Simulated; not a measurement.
**Property card for TaNi$_{3}$**

These are results of an electronic-structure code, DFT PBEsol, scalar-relativistic, plane waves, PAW, not measurements.

Plane waves to 420 eV, a k mesh through Γ of 16×16×16 on the computed 4-atom cell and Gaussian smearing (0.10 eV); no spin polarisation.

The structure is relaxed at this level of theory with its symmetry kept. Whether it is the stable form of this composition wasn't checked.

```yaml
crystal:
  lattice:
    - [-1.79453, 1.79453, 3.69572]
    - [1.79453, -1.79453, 3.69572]
    - [1.79453, 1.79453, -3.69572]
  atoms:
    - { symbol: Ta, position: [0.00000, 0.00000, 0.00000] }
    - { symbol: Ni, position: [0.75000, 0.25000, 0.50000] }
    - { symbol: Ni, position: [0.25000, 0.75000, 0.50000] }
    - { symbol: Ni, position: [0.50000, 0.50000, 0.00000] }
```

```
Space group                                                       : I4/mmm (No. 139)
Volume per atom                                                   : 80.3 bohr³
Formation energy from the elements' standard states (uncorrected) : -0.389 eV/atom
Kohn–Sham band gap                                                : none (metal)
Density of states at the Fermi level                              : 1.53 states/eV per cell
Löwdin character within 0.5 eV of the Fermi level                 : Ni 3d 53 %, Ta 5d 29 %, unprojected 8 %
Bulk modulus                                                      : 246 GPa
Its pressure derivative                                           : 4.5
Bader charges (e)                                                 : Ta (1 in the cell) 1.22, Ni (2 in the cell) -0.40, Ni (1 in the cell) -0.42
```

Spin-orbit coupling is left out, which matters for the bands of heavy elements.

A ferromagnetic start lost its moments in a first run, so spin was left out; other magnetic orders weren't tried.

Timing: 8 of the runs behind this took 4.1 s to 3.5 min of wall time each (median 1.9 min), on one thread of Arm Neoverse V1 (where recorded). For example: PBEsol fixed-volume relaxation (4 runs), 87 s to 2.6 min each; PBEsol single point, 3.1 min; PBEsol cell relaxation, 3.5 min. Launch command of the longest: `dft run input.yaml --threads 1 --pin off --max-ram 2560MiB --backend cpu --events-out ev --progress --plain --runs-dir out`. Each time covers all that its run computed. Some hosts were shared with other jobs. The program was a development build.
